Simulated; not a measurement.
The system is Na2Te.

```
Te Na
1.0
     0.00000    3.65700    3.65700
     3.65700    0.00000    3.65700
     3.65700    3.65700    0.00000
Te Na
1 2
Direct
  0.00000 0.00000 0.00000
  0.75000 0.75000 0.75000
  0.25000 0.25000 0.25000
```

Base run:

```yaml
Program: an electronic-structure code
Functional: PBEsol
Potentials_or_basis: built-in PAW
Cutoff: "420 eV (not typed: the program's choice for these potentials)"
k_mesh: 6 × 6 × 6
Occupations: fermi-dirac, width 0.05 eV
Spin: no spin polarisation
```

Its results: band gap on the k mesh 1.95 eV, direct; pressure -0.5 GPa.

The run is repeated on the same cell with these changes: functional from PBEsol to LDA. What comes out?

Band gap on the k mesh 1.83 eV, direct; pressure -1.6 GPa.

LDA binds more tightly than PBEsol, so the same cell stands under less pressure.

Caveats: spin-orbit coupling is left out, which moves the levels of the heavy elements; the PAW data sets come from PBE, with cores solved anew for the run's functional, which leaves a small shift of forces and pressure.

Wall-clock times with 3 atoms in the input: PBEsol band structure, 4.7 s; LDA band structure, 6.9 s. They ran on 2 threads of Arm Neoverse V1. Each time covers all that its run computed. The hosts were shared, and the program was a development build.
